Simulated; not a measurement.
# Ag₃SI (R3): zone-centre phonons and dielectric response

Perturbation theory with PBEsol in a PAW code on the PBEsol cell, ground state and force constants on a 4×4×4 mesh. Spin-unpolarised throughout; all numbers are computed.

It is trigonal, R3 (No. 146); a = 6.806 Å, c = 8.281 Å in the conventional setting, 22.15 Å³ an atom. Around Ag lie 2 S at 2.51–2.57 Å and 2 I at 2.93–3.14 Å; around S lie 6 Ag at 2.51–2.57 Å; around I lie 6 Ag at 2.93–3.14 Å.

```cif
data_structure
_symmetry_space_group_name_H-M 'P 1'
_symmetry_Int_Tables_number 1
_cell_length_a 4.8022
_cell_length_b 4.8022
_cell_length_c 4.8022
_cell_angle_alpha 90.251
_cell_angle_beta 90.251
_cell_angle_gamma 90.251
_cell_volume 110.74
loop_
_atom_site_label
_atom_site_type_symbol
_atom_site_fract_x
_atom_site_fract_y
_atom_site_fract_z
_atom_site_occupancy
Ag1 Ag 0.53857 0.87416 0.01954 1
Ag2 Ag 0.01954 0.53857 0.87416 1
Ag3 Ag 0.87416 0.01954 0.53857 1
S1 S 0.04565 0.04565 0.04565 1
I1 I 0.49099 0.49099 0.49099 1
```

Optical modes without the longitudinal term:
```json
{"ω (cm⁻¹)": "49", "degeneracy": "2", "IR intensity, summed over the level ((D/Å)²/amu)": "0.12"}
{"ω (cm⁻¹)": "59", "degeneracy": "1", "IR intensity, summed over the level ((D/Å)²/amu)": "0.30"}
{"ω (cm⁻¹)": "68", "degeneracy": "2", "IR intensity, summed over the level ((D/Å)²/amu)": "0.00"}
{"ω (cm⁻¹)": "73", "degeneracy": "1", "IR intensity, summed over the level ((D/Å)²/amu)": "1.04"}
{"ω (cm⁻¹)": "91", "degeneracy": "1", "IR intensity, summed over the level ((D/Å)²/amu)": "0.27"}
{"ω (cm⁻¹)": "91", "degeneracy": "2", "IR intensity, summed over the level ((D/Å)²/amu)": "3.04"}
{"ω (cm⁻¹)": "242", "degeneracy": "1", "IR intensity, summed over the level ((D/Å)²/amu)": "2.08"}
{"ω (cm⁻¹)": "251", "degeneracy": "2", "IR intensity, summed over the level ((D/Å)²/amu)": "5.05"}
```

The zone-centre optical frequencies run from 49 to 251 cm⁻¹, none imaginary (the rest of the zone wasn't tested). With the long-range field the highest mode reaches 262 cm⁻¹. By the program's warning the force constants, and with them frequencies and ε⁰, aren't converged on this mesh. Of the real levels 8 are infrared active, the strongest at 251 cm⁻¹.

The clamped-ion dielectric constant comes out as 9.75 along x and y, 9.98 along z. With the ions relaxed, ε⁰ is 14.5 along x and y, 16.6 along z. Born charges, averaged over directions: Ag +1.20, S -1.85, I -1.76 e.

For comparison, on the r2SCAN cell the mean ε∞ is 7.38 with r2SCAN (ground state on 4×4×4; least gap 0.97 eV), 8.78 with PBE.

Spin-orbit coupling is left out, which matters wherever the heavy atoms make up the band edges.

Run times: 8 timed runs behind this took 19 s to 5.1 min of wall time each (median 80 s), on 2 threads (processor not recorded). Among them: PBE band structure (5 atoms), 19 s; r2SCAN single point (5 atoms), 25 s; PBE relaxation (5 atoms), 41 s; PBEsol relaxation (5 atoms), 77 s; r2SCAN relaxation (5 atoms), 83 s; PBEsol phonon run, 4.1 min. Launch command: `dft run input.yaml --threads 2 --pin off --max-ram 29491MiB --backend cpu --events-out ev --progress --plain --runs-dir out`. Each time covers all that its run computed. The program was a development build.
